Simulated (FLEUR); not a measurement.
# Sn2Pt (Fm-3m) in FLEUR: further runs

The runs below take Sn2Pt through band structure, equation of state, with r2SCAN.

All numbers are computed with FLEUR MaX-R8.1 (later development tree); they aren't measurements. Logs are shortened: lines on timing, memory, paths and dates and some standing lists are left out, and cuts for length are marked.

### 1 The crystal as given

Symmetry: Fm-3m, No. 225, cubic system. Conventional cell: a = 6.425 Å, b = 6.425 Å, c = 6.425 Å, α = 90.00°, β = 90.00°, γ = 90.00°. Pt (site symmetry m-3m) is surrounded by 8 Sn at 2.78 Å. Sn (site symmetry -43m) has 4 Pt at 2.78 Å as nearest neighbours.

### 2 Band structure, r2SCAN

Contents of inp.xml:

```xml
<?xml version="1.0" encoding="UTF-8" standalone="no"?>
<fleurInput fleurInputVersion="0.39">
   <comment>
      Sn2Pt                                                                                               
   </comment>
   <calculationSetup>
      <cutoffs Kmax="4.47" Gmax="13.9" GmaxXC="13.9" numbands="0"/>
      <scfLoop itmax="80" minDistance="0.0001" maxIterBroyd="30" imix="Anderson" alpha="0.05" precondParam="0.0" spinf="2.0" sdNocoIR="T"/>
      <coreElectrons ctail="F" frcor="F" kcrel="0" coretail_lmax="0"/>
      <xcFunctional name="LibXC" relativisticCorrections="F">
         <LibXCName exchange="mgga_x_r2scan" correlation="mgga_c_r2scan"/>
         <AuxGGA exchange="117" correlation="130"/>
      </xcFunctional>
      <magnetism jspins="1"/>
      <soc l_soc="F" theta="0.0" phi="0.0" spav="F"/>
      <expertModes spex="0" secvar="F"/>
      <geometryOptimization l_f="F" forcealpha="1.0" forcemix="BFGS" epsdisp="0.00001" epsforce="0.00001"/>
      <ldaU l_linMix="F" mixParam="0.05" spinf="1.0"/>
   </calculationSetup>
   <cell>
      <bzIntegration valenceElectrons="62.0" mode="hist" fermiSmearingEnergy="0.00183747">
         <kPointListSelection listName="default-1"/>
         <!-- k-points included here -->
         <xi:include xmlns:xi="http://www.w3.org/2001/XInclude" href="kpts.xml"> </xi:include>
      </bzIntegration>
[... 38 lines left out ...]
         <lo type="SCLO" l="0" n="4" eDeriv="0"/>
         <lo type="SCLO" l="1" n="4" eDeriv="0"/>
         <lo type="SCLO" l="1" n="4" eDeriv="1"/>
         <lo type="SCLO" l="2" n="4" eDeriv="2"/>
         <lo type="SCLO" l="3" n="4" eDeriv="2"/>
      </species>
   </atomSpecies>
   <atomGroups>
      <atomGroup species="Platinum (Pt)">
         <relPos label="                   1">.0000000000 .0000000000 .0000000000</relPos>
         <force calculate="T" relaxXYZ="TTT"/>
      </atomGroup>
      <atomGroup species="Tin (Sn)">
         <relPos label="                   2">-1.000/4.000 -1.000/4.000 -1.000/4.000</relPos>
         <relPos label="                   3">1.000/4.000 1.000/4.000 1.000/4.000</relPos>
         <force calculate="T" relaxXYZ="TTT"/>
      </atomGroup>
   </atomGroups>
   <output dos="F" band="F" slice="F">
      <checks vchk="F" cdinf="F"/>
      <bandDOS minEnergy="-.5*Htr" maxEnergy="0.5*Htr" sigma="0.015" storeEVData="T"/>
      <vacuumDOS vacdos="F" integ="F" star="F" nstars="0" locx1="0.0" locy1="0.0" locx2="0.0" locy2="0.0" nstm="0" tworkf="0.0"/>
      <unfoldingBand unfoldBand="F" supercellX="1" supercellY="1" supercellZ="1"/>
      <plotting iplot="0" polar="F">
         <plot TwoD="T" vec1="  1.0  0.0  0.0" vec2="  0.0  1.0  0.0" vec3="  0.0  0.0  1.0" zero="  0.0  0.0  0.0" file="plot"/>
      </plotting>
      <chargeDensitySlicing numkpt="0" minEigenval="0.0" maxEigenval="0.0" nnne="0" pallst="F"/>
      <specialOutput eonly="F"/>
      <moessbauerParams electricFieldGradient="T" isomerShift="T" coreHyperfine="T" valenceHyperfine="T"/>
      <magneticCircularDichroism mcd="F" energyLo="-10.0" energyUp="0.0"/>
   </output>
  <!-- We include the file relax.xml here to enable relaxations (see documentation) -->
  <xi:include xmlns:xi="http://www.w3.org/2001/XInclude" href="relax.xml"> <xi:fallback/> </xi:include>
</fleurInput>
```

Contents of crystal.txt:

```
Sn2Pt
&input cartesian=F /
0.0000000000  3.2125000000  3.2125000000
3.2125000000  0.0000000000  3.2125000000
3.2125000000  3.2125000000  0.0000000000
1.8897261246
1.0 1.0 1.0

3
78 0.0000000000  0.0000000000  0.0000000000
50 0.7500000000  0.7500000000  0.7500000000
50 0.2500000000  0.2500000000  0.2500000000

&kpt div1=7 div2=7 div3=7 gamma=T /
```

Contents of inp.xml (bands):

```
<?xml version="1.0" encoding="UTF-8" standalone="no"?>
<fleurInput fleurInputVersion="0.39">
   <comment>
      Sn2Pt                                                                                               
   </comment>
   <calculationSetup>
      <cutoffs Kmax="4.47" Gmax="13.9" GmaxXC="13.9" numbands="0"/>
      <scfLoop itmax="80" minDistance="0.0001" maxIterBroyd="30" imix="Anderson" alpha="0.05" precondParam="0.0" spinf="2.0" sdNocoIR="T"/>
      <coreElectrons ctail="F" frcor="F" kcrel="0" coretail_lmax="0"/>
      <xcFunctional name="LibXC" relativisticCorrections="F">
         <LibXCName exchange="mgga_x_r2scan" correlation="mgga_c_r2scan"/>
         <AuxGGA exchange="117" correlation="130"/>
      </xcFunctional>
      <magnetism jspins="1"/>
      <soc l_soc="F" theta="0.0" phi="0.0" spav="F"/>
      <expertModes spex="0" secvar="F"/>
      <geometryOptimization l_f="F" forcealpha="1.0" forcemix="BFGS" epsdisp="0.00001" epsforce="0.00001"/>
      <ldaU l_linMix="F" mixParam="0.05" spinf="1.0"/>
   </calculationSetup>
   <cell>
      <bzIntegration valenceElectrons="62.0" mode="hist" fermiSmearingEnergy="0.00183747">
         <kPointListSelection listName="path-1"/>
         <!-- k-points included here -->
         <xi:include xmlns:xi="http://www.w3.org/2001/XInclude" href="kpts.xml"> </xi:include>
      </bzIntegration>
      <!-- symmetry operations included here -->
[... 36 lines left out ...]
         <energyParameters s="5" p="5" d="4" f="4"/>
         <lo type="SCLO" l="0" n="4" eDeriv="0"/>
         <lo type="SCLO" l="1" n="4" eDeriv="0"/>
         <lo type="SCLO" l="1" n="4" eDeriv="1"/>
         <lo type="SCLO" l="2" n="4" eDeriv="2"/>
         <lo type="SCLO" l="3" n="4" eDeriv="2"/>
      </species>
   </atomSpecies>
   <atomGroups>
      <atomGroup species="Platinum (Pt)">
         <relPos label="                   1">.0000000000 .0000000000 .0000000000</relPos>
         <force calculate="T" relaxXYZ="TTT"/>
      </atomGroup>
      <atomGroup species="Tin (Sn)">
         <relPos label="                   2">-1.000/4.000 -1.000/4.000 -1.000/4.000</relPos>
         <relPos label="                   3">1.000/4.000 1.000/4.000 1.000/4.000</relPos>
         <force calculate="T" relaxXYZ="TTT"/>
      </atomGroup>
   </atomGroups>
   <output dos="F" band="T" slice="F">
      <checks vchk="F" cdinf="F"/>
      <bandDOS minEnergy="-.5*Htr" maxEnergy="0.5*Htr" sigma="0.015" storeEVData="T"/>
      <vacuumDOS vacdos="F" integ="F" star="F" nstars="0" locx1="0.0" locy1="0.0" locx2="0.0" locy2="0.0" nstm="0" tworkf="0.0"/>
      <unfoldingBand unfoldBand="F" supercellX="1" supercellY="1" supercellZ="1"/>
      <plotting iplot="0" polar="F">
         <plot TwoD="T" vec1="  1.0  0.0  0.0" vec2="  0.0  1.0  0.0" vec3="  0.0  0.0  1.0" zero="  0.0  0.0  0.0" file="plot"/>
      </plotting>
      <chargeDensitySlicing numkpt="0" minEigenval="0.0" maxEigenval="0.0" nnne="0" pallst="F"/>
      <specialOutput eonly="F"/>
      <moessbauerParams electricFieldGradient="T" isomerShift="T" coreHyperfine="T" valenceHyperfine="T"/>
      <magneticCircularDichroism mcd="F" energyLo="-10.0" energyUp="0.0"/>
   </output>
  <!-- We include the file relax.xml here to enable relaxations (see documentation) -->
  <xi:include xmlns:xi="http://www.w3.org/2001/XInclude" href="relax.xml"> <xi:fallback/> </xi:include>
</fleurInput>
```

Potentials or basis: all-electron, FLAPW.

Command:

```sh
inpgen -f crystal.txt -profile fastHighL
# inp.xml edited to the form shown
fleur_MPI
fleur_MPI   # second run, on inp.xml (bands)
```

What it wrote:

```text
Welcome to FLEUR        (www.flapw.de)
      MaX-Release 8.1          (www.max-centre.eu)
 func_ids         498         497         498         497
 MetaGGA potential functional detected - V_tau will be computed
 Auxiliary Potential for radial basis: exchange=         117  correlation=         130
The functional 'Re-regularized SCAN exchange by Furness et al' is an exchange functional, it belongs to the 'MGGA' family and is defined in the reference(s):
[1] J. W. Furness, A. D. Kaplan, J. Ning, J. P. Perdew, and J. Sun.,  J. Phys. Chem. Lett. 11, 8208-8215 (2020)
[2] J. W. Furness, A. D. Kaplan, J. Ning, J. P. Perdew, and J. Sun.,  J. Phys. Chem. Lett. 11, 9248-9248 (2020)
The functional 'Re-regularized SCAN correlation by Furness et al' is a correlation functional, it belongs to the 'MGGA' family and is defined in the reference(s):
[1] J. W. Furness, A. D. Kaplan, J. Ning, J. P. Perdew, and J. Sun.,  J. Phys. Chem. Lett. 11, 8208-8215 (2020)
[2] J. W. Furness, A. D. Kaplan, J. Ning, J. P. Perdew, and J. Sun.,  J. Phys. Chem. Lett. 11, 9248-9248 (2020)
 Using same functional for VXC and EXC

 ========== k-point set info ==========
 Selected k-point list: default-1
 k-point list type: mesh
 7 x 7 x 7
 Number of k points: 20

 ------------Calculation Setup---------------------------
 Number of MPI-tasks      :            1
 Number of PE/node        :            1
 Number of OMP-threads    :            1
 Most efficient MPI parallelization for:
           1           2           4           5          10          20
 Additional eigenvalue parallelization possible
 Number of basis functions:          788
 Approximate size of matrices (H+S) per k-point:         0.009 GB
 --------------------------------------------------------
The functional 'Hammer, Hansen, and Norskov' is an exchange functional, it belongs to the 'GGA' family and is defined in the reference(s):
[1] B. Hammer, L. B. Hansen, and J. K. Nørskov.,  Phys. Rev. B 59, 7413 (1999)
The functional 'Perdew, Burke & Ernzerhof' is a correlation functional, it belongs to the 'GGA' family and is defined in the reference(s):
[1] J. P. Perdew, K. Burke, and M. Ernzerhof.,  Phys. Rev. Lett. 77, 3865 (1996)
[2] J. P. Perdew, K. Burke, and M. Ernzerhof.,  Phys. Rev. Lett. 78, 1396 (1997)
 Using same functional for VXC and EXC
 Using auxiliary GGA potential for the first iteration of MetaGGA calculation.
 Reset of history
 Reset of history
 Iteration:     1   Distance:      40.24571672 me/bohr^3
The functional 'Hammer, Hansen, and Norskov' is an exchange functional, it belongs to the 'GGA' family and is defined in the reference(s):
[1] B. Hammer, L. B. Hansen, and J. K. Nørskov.,  Phys. Rev. B 59, 7413 (1999)
The functional 'Perdew, Burke & Ernzerhof' is a correlation functional, it belongs to the 'GGA' family and is defined in the reference(s):
[1] J. P. Perdew, K. Burke, and M. Ernzerhof.,  Phys. Rev. Lett. 77, 3865 (1996)
[2] J. P. Perdew, K. Burke, and M. Ernzerhof.,  Phys. Rev. Lett. 78, 1396 (1997)
 Using same functional for VXC and EXC
 Iteration:     2   Distance:      37.89212526 me/bohr^3
The functional 'Hammer, Hansen, and Norskov' is an exchange functional, it belongs to the 'GGA' family and is defined in the reference(s):
[1] B. Hammer, L. B. Hansen, and J. K. Nørskov.,  Phys. Rev. B 59, 7413 (1999)
The functional 'Perdew, Burke & Ernzerhof' is a correlation functional, it belongs to the 'GGA' family and is defined in the reference(s):
[1] J. P. Perdew, K. Burke, and M. Ernzerhof.,  Phys. Rev. Lett. 77, 3865 (1996)
[2] J. P. Perdew, K. Burke, and M. Ernzerhof.,  Phys. Rev. Lett. 78, 1396 (1997)
 Using same functional for VXC and EXC
 Iteration:     3   Distance:      35.96904347 me/bohr^3
The functional 'Hammer, Hansen, and Norskov' is an exchange functional, it belongs to the 'GGA' family and is defined in the reference(s):
[1] B. Hammer, L. B. Hansen, and J. K. Nørskov.,  Phys. Rev. B 59, 7413 (1999)
The functional 'Perdew, Burke & Ernzerhof' is a correlation functional, it belongs to the 'GGA' family and is defined in the reference(s):
[1] J. P. Perdew, K. Burke, and M. Ernzerhof.,  Phys. Rev. Lett. 77, 3865 (1996)
[2] J. P. Perdew, K. Burke, and M. Ernzerhof.,  Phys. Rev. Lett. 78, 1396 (1997)
 Using same functional for VXC and EXC
 Iteration:     4   Distance:       4.09220115 me/bohr^3
The functional 'Hammer, Hansen, and Norskov' is an exchange functional, it belongs to the 'GGA' family and is defined in the reference(s):
[1] B. Hammer, L. B. Hansen, and J. K. Nørskov.,  Phys. Rev. B 59, 7413 (1999)
The functional 'Perdew, Burke & Ernzerhof' is a correlation functional, it belongs to the 'GGA' family and is defined in the reference(s):
[1] J. P. Perdew, K. Burke, and M. Ernzerhof.,  Phys. Rev. Lett. 77, 3865 (1996)
[2] J. P. Perdew, K. Burke, and M. Ernzerhof.,  Phys. Rev. Lett. 78, 1396 (1997)
 Using same functional for VXC and EXC
 Iteration:     5   Distance:       1.51387730 me/bohr^3
The functional 'Hammer, Hansen, and Norskov' is an exchange functional, it belongs to the 'GGA' family and is defined in the reference(s):
[1] B. Hammer, L. B. Hansen, and J. K. Nørskov.,  Phys. Rev. B 59, 7413 (1999)
The functional 'Perdew, Burke & Ernzerhof' is a correlation functional, it belongs to the 'GGA' family and is defined in the reference(s):
[1] J. P. Perdew, K. Burke, and M. Ernzerhof.,  Phys. Rev. Lett. 77, 3865 (1996)
[2] J. P. Perdew, K. Burke, and M. Ernzerhof.,  Phys. Rev. Lett. 78, 1396 (1997)
 Using same functional for VXC and EXC
 Iteration:     6   Distance:       0.92619279 me/bohr^3
The functional 'Hammer, Hansen, and Norskov' is an exchange functional, it belongs to the 'GGA' family and is defined in the reference(s):
[1] B. Hammer, L. B. Hansen, and J. K. Nørskov.,  Phys. Rev. B 59, 7413 (1999)
The functional 'Perdew, Burke & Ernzerhof' is a correlation functional, it belongs to the 'GGA' family and is defined in the reference(s):
[1] J. P. Perdew, K. Burke, and M. Ernzerhof.,  Phys. Rev. Lett. 77, 3865 (1996)
[2] J. P. Perdew, K. Burke, and M. Ernzerhof.,  Phys. Rev. Lett. 78, 1396 (1997)
 Using same functional for VXC and EXC
[... 40 lines left out ...]
[2] J. P. Perdew, K. Burke, and M. Ernzerhof.,  Phys. Rev. Lett. 78, 1396 (1997)
 Using same functional for VXC and EXC
 Iteration:    13   Distance:       0.00781232 me/bohr^3
The functional 'Hammer, Hansen, and Norskov' is an exchange functional, it belongs to the 'GGA' family and is defined in the reference(s):
[1] B. Hammer, L. B. Hansen, and J. K. Nørskov.,  Phys. Rev. B 59, 7413 (1999)
The functional 'Perdew, Burke & Ernzerhof' is a correlation functional, it belongs to the 'GGA' family and is defined in the reference(s):
[1] J. P. Perdew, K. Burke, and M. Ernzerhof.,  Phys. Rev. Lett. 77, 3865 (1996)
[2] J. P. Perdew, K. Burke, and M. Ernzerhof.,  Phys. Rev. Lett. 78, 1396 (1997)
 Using same functional for VXC and EXC
 Iteration:    14   Distance:       0.00085511 me/bohr^3
The functional 'Hammer, Hansen, and Norskov' is an exchange functional, it belongs to the 'GGA' family and is defined in the reference(s):
[1] B. Hammer, L. B. Hansen, and J. K. Nørskov.,  Phys. Rev. B 59, 7413 (1999)
The functional 'Perdew, Burke & Ernzerhof' is a correlation functional, it belongs to the 'GGA' family and is defined in the reference(s):
[1] J. P. Perdew, K. Burke, and M. Ernzerhof.,  Phys. Rev. Lett. 77, 3865 (1996)
[2] J. P. Perdew, K. Burke, and M. Ernzerhof.,  Phys. Rev. Lett. 78, 1396 (1997)
 Using same functional for VXC and EXC
 Iteration:    15   Distance:       0.00010052 me/bohr^3
The functional 'Hammer, Hansen, and Norskov' is an exchange functional, it belongs to the 'GGA' family and is defined in the reference(s):
[1] B. Hammer, L. B. Hansen, and J. K. Nørskov.,  Phys. Rev. B 59, 7413 (1999)
The functional 'Perdew, Burke & Ernzerhof' is a correlation functional, it belongs to the 'GGA' family and is defined in the reference(s):
[1] J. P. Perdew, K. Burke, and M. Ernzerhof.,  Phys. Rev. Lett. 77, 3865 (1996)
[2] J. P. Perdew, K. Burke, and M. Ernzerhof.,  Phys. Rev. Lett. 78, 1396 (1997)
 Using same functional for VXC and EXC
 Iteration:    16   Distance:       0.00025438 me/bohr^3
The functional 'Hammer, Hansen, and Norskov' is an exchange functional, it belongs to the 'GGA' family and is defined in the reference(s):
[1] B. Hammer, L. B. Hansen, and J. K. Nørskov.,  Phys. Rev. B 59, 7413 (1999)
The functional 'Perdew, Burke & Ernzerhof' is a correlation functional, it belongs to the 'GGA' family and is defined in the reference(s):
[1] J. P. Perdew, K. Burke, and M. Ernzerhof.,  Phys. Rev. Lett. 77, 3865 (1996)
[2] J. P. Perdew, K. Burke, and M. Ernzerhof.,  Phys. Rev. Lett. 78, 1396 (1997)
 Using same functional for VXC and EXC
 Iteration:    17   Distance:       0.00001382 me/bohr^3

 ********************************************************************
 Run finished successfully
 Stop message:
   all done
 ********************************************************************
```

It took 1.9 min on 1 thread of Arm Neoverse V2, shared host; peak memory 0.09 GiB.

Results:

```yaml
Free_energy: -838204.0450 eV
Band_gap_along_the_path: none (metal or under the smearing width)
Valence_electrons_inside_the_program's_atomic_spheres: Pt 17.24; Sn 19.07 (radii Pt 2.66, Sn 2.19 bohr)
```

Levels at the corners of the path, in eV from the Fermi level:
| point | band 28 | band 29 | band 30 | band 31 | band 32 | band 33 | band 34 | band 35 |
| --- | --- | --- | --- | --- | --- | --- | --- | --- |
| Γ | -3.98 | -2.80 | 2.46 | 2.46 | 2.46 | 2.73 | 2.73 | 2.73 |
| X | -3.86 | -3.86 | -3.69 | -3.69 | -0.56 | 2.18 | 7.52 | 7.52 |
| W | -4.00 | -4.00 | -3.85 | -2.48 | 2.29 | 2.29 | 4.51 | 5.20 |
| K | -4.38 | -3.92 | -3.27 | -2.52 | 0.37 | 3.75 | 5.03 | 5.22 |
| Γ | -3.98 | -2.80 | 2.46 | 2.46 | 2.46 | 2.73 | 2.73 | 2.73 |
| L | -3.92 | -3.92 | -0.84 | -0.84 | 0.89 | 1.11 | 2.87 | 2.87 |
| U | -4.38 | -3.92 | -3.27 | -2.52 | 0.37 | 3.75 | 5.03 | 5.22 |
| W | -4.00 | -4.00 | -3.85 | -2.48 | 2.29 | 2.29 | 4.51 | 5.20 |
| L | -3.92 | -3.92 | -0.84 | -0.84 | 0.89 | 1.11 | 2.87 | 2.87 |
| K | -4.38 | -3.92 | -3.27 | -2.52 | 0.37 | 3.75 | 5.03 | 5.22 |
| U | -4.38 | -3.92 | -3.27 | -2.52 | 0.37 | 3.75 | 5.03 | 5.22 |
| X | -3.86 | -3.86 | -3.69 | -3.69 | -0.56 | 2.18 | 7.52 | 7.52 |

Core levels (eV from the Fermi level):
| atom | levels |
| --- | --- |
| 1 Pt | 1s1/2 -78315.2, 2s1/2 -13744.9, 2p1/2 -13170.6, 2p3/2 -11441.4, 3s1/2 -3226.3, 3p1/2 -2969.1, 3p3/2 -2589.0, 4s1/2 -691.2, 3d3/2 -2162.1, 3d5/2 -2080.2, 4p1/2 -582.2, 4p3/2 -491.7, 4d3/2 -313.5, 4d5/2 -296.7, 4f5/2 -69.1, 4f7/2 -65.6 |
| 2 Sn | 1s1/2 -28993.2, 2s1/2 -4372.3, 2p1/2 -4083.2, 2p3/2 -3852.6, 3s1/2 -840.6, 3p1/2 -723.3, 3p3/2 -681.1, 3d3/2 -474.1, 3d5/2 -465.4 |
| 3 Sn | 1s1/2 -28993.2, 2s1/2 -4372.3, 2p1/2 -4083.2, 2p3/2 -3852.6, 3s1/2 -840.6, 3p1/2 -723.3, 3p3/2 -681.1, 3d3/2 -474.1, 3d5/2 -465.4 |

Caveat: the meta-GGA is that of a development version, with a GGA for the radial functions and cores and without core tails; spin-orbit coupling is left out, which moves the levels of the heavy elements.

### 3 Equation of state, r2SCAN, 20.78 Å³/atom (volume scaled by 0.94)

Changes to inp.xml since step 2:

```diff
@@ -6,3 +6,3 @@
    <calculationSetup>
-      <cutoffs Kmax="4.47" Gmax="13.9" GmaxXC="13.9" numbands="0"/>
+      <cutoffs Kmax="4.62" Gmax="14.3" GmaxXC="14.3" numbands="0"/>
       <scfLoop itmax="80" minDistance="0.0001" maxIterBroyd="30" imix="Anderson" alpha="0.05" precondParam="0.0" spinf="2.0" sdNocoIR="T"/>
@@ -27,3 +27,3 @@
       <xi:include xmlns:xi="http://www.w3.org/2001/XInclude" href="sym.xml"> </xi:include>
-      <bulkLattice scale="1.0">
+      <bulkLattice scale="0.9795861087">
          <bravaisMatrix>
@@ -37,3 +37,3 @@
       <species name="Platinum (Pt)" element="Pt" atomicNumber="78">
-         <mtSphere radius="2.66" gridPoints="879" logIncrement="0.015"/>
+         <mtSphere radius="2.6" gridPoints="879" logIncrement="0.015"/>
          <atomicCutoffs lmax="10" lnonsphr="10"/>
@@ -54,3 +54,3 @@
       <species name="Tin (Sn)" element="Sn" atomicNumber="50">
-         <mtSphere radius="2.19" gridPoints="725" logIncrement="0.018"/>
+         <mtSphere radius="2.12" gridPoints="725" logIncrement="0.018"/>
          <atomicCutoffs lmax="9" lnonsphr="9"/>
```

Potentials or basis: all-electron, FLAPW.

Command:

```sh
inpgen -f crystal.txt -profile fastHighL
# inp.xml edited to the form shown
fleur_MPI
```

Run time: 1.8 min. Hardware: 1 thread of Arm Neoverse V2, shared host; peak memory 0.09 GiB.

Results (log left out):

| Quantity | Value |
| --- | --- |
| Free energy | -838203.8576 eV |
| Band gap on the k mesh | none (metal or under the smearing width) |
| Valence electrons inside the program's atomic spheres | Pt 17.14; Sn 18.89 (radii Pt 2.6, Sn 2.12 bohr) |

Caveat: the meta-GGA is that of a development version, with a GGA for the radial functions and cores and without core tails.

### 4 Equation of state, r2SCAN, 21.22 Å³/atom (volume scaled by 0.96)

Changes to inp.xml since step 3:

```diff
@@ -27,3 +27,3 @@
       <xi:include xmlns:xi="http://www.w3.org/2001/XInclude" href="sym.xml"> </xi:include>
-      <bulkLattice scale="0.9795861087">
+      <bulkLattice scale="0.9864848297">
          <bravaisMatrix>
```

Command:

```sh
inpgen -f crystal.txt -profile fastHighL
# inp.xml edited to the form shown
fleur_MPI
```

Wall time 1.8 min (1 thread of Arm Neoverse V2, shared host); peak memory 0.09 GiB.

It converged, with:

| Property | Result |
| --- | --- |
| Free energy | -838203.9442 eV |
| Band gap on the k mesh | none (metal or under the smearing width) |
| Valence electrons inside the program's atomic spheres | Pt 17.10; Sn 18.88 (radii Pt 2.6, Sn 2.12 bohr) |

Caveat: the meta-GGA is that of a development version, with a GGA for the radial functions and cores and without core tails.

(Part 1 of 2 ends here.)
